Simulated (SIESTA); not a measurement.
SiC (Moissanite 3C):

```
Si C
1.0
     0.00000    2.17900    2.17900
     2.17900    0.00000    2.17900
     2.17900    2.17900    0.00000
Si C
1 1
Direct
  0.00000 0.00000 0.00000
  0.75000 0.75000 0.75000
```

Base run:

```yaml
Program: SIESTA 5.4.2
Functional: AM05
Potentials_or_basis: PseudoDojo 0.4 standard (PBEsol files)
Basis: DZP (energy shift 0.003 Ry)
Grid_cutoff: 500 Ry
Energy_shift: 0.003 Ry
k_mesh: 10 × 10 × 10
Occupations: fermi-dirac, width 0.05 eV
Spin: no spin polarisation
```

Its results: band gap on the k mesh 1.22 eV, indirect (least direct gap 4.46 eV); pressure 2.3 GPa.

**Question.** The run is repeated on the same cell with these changes: functional from AM05 to vdW-DF-cx; potentials or basis from PseudoDojo 0.4 standard (PBEsol files) to PseudoDojo 0.4 standard (PBE files). What comes out?

**Answer.** Band gap on the k mesh 1.31 eV, indirect (least direct gap 4.52 eV); pressure 5.0 GPa.

Caveats: the potentials were made for another functional, which shifts forces and pressure; the basis of atomic orbitals isn't converged, which shifts pressures, moduli and gaps.

Wall time of the runs with 2 atoms in the input: AM05 band structure, 30 s; vdW-DF-cx band structure, 43 s. They ran on one thread of Intel Xeon 6975P-C (Granite Rapids). This isn't a like-for-like benchmark. The hosts were shared with other jobs.
